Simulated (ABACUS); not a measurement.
The system is ZrCl.

```xyz
4
Lattice="1.7050 0.9844 8.8867 -1.7050 0.9844 8.8867 0.0000 -1.9688 8.8867" Properties=species:S:1:pos:R:3 pbc="T T T"
Zr    0.0000    0.0000   23.2582
Zr    0.0000    0.0000    3.4018
Cl    0.0000    0.0000   16.7745
Cl    0.0000    0.0000    9.8855
```

```yaml
Program: ABACUS 3.10.1
Task: single point
Functional: PBE
Potentials_or_basis: PseudoDojo NC SR 0.4.1 PBE standard
Cutoff: 898 eV
Density_cutoff: 3592 eV
Basis: plane waves
k_mesh: 9 × 9 × 9
Occupations: fermi-dirac, width 0.05 eV
Spin: no spin polarisation
```

On this cell: pressure 0.3 GPa; largest force 5.483 eV/Å; band gap on the k mesh none (metal or under the smearing width).

The same run follows on a disturbed copy (atoms moved at random, drawn with an rms of 0.05 Å):

```
Zr Cl
1.0
     1.70500    0.98438    8.88667
    -1.70500    0.98438    8.88667
     0.00000   -1.96876    8.88667
Zr Cl
2 2
Direct
  0.88179 0.87462 0.85926
  0.12591 0.12032 0.13549
  0.61359 0.64428 0.62938
  0.37160 0.37527 0.37115
```

**Question.** What does the disturbed cell give?

**Answer.** The energy (extrapolated to zero smearing) moves by -46.0 meV/atom; pressure 0.1 GPa; largest force 5.583 eV/Å; band gap on the k mesh none (metal or under the smearing width).

Forces in eV/Å, atoms in the order of the input:
```
Zr  -0.036 -0.221  5.578
Zr   0.003  0.221 -5.549
Cl   0.068  0.021 -3.980
Cl  -0.035 -0.022  3.951
```

Stress tensor (GPa, compression positive):
```
 1.78 -0.20 -0.13
-0.20  2.87 -0.46
-0.13 -0.46 -4.23
```

Caveats: there are fewer bands than atomic start orbitals, so a level may be missed at k points of high symmetry; forces of over 1 eV/Å show positions far from the minimum, so gaps and moduli don't describe the material at rest (some runs).

Timing: of two timed runs behind this (PBE single point; inputs of 4 atoms), the shorter took 2.4 min of wall time and the longer 12 min, on 4 MPI ranks of AMD EPYC 9R45 (Zen 5). Launch command: `OMP_NUM_THREADS=1 mpirun -np 4 abacus > log`. The hosts were shared, so the times are rough.
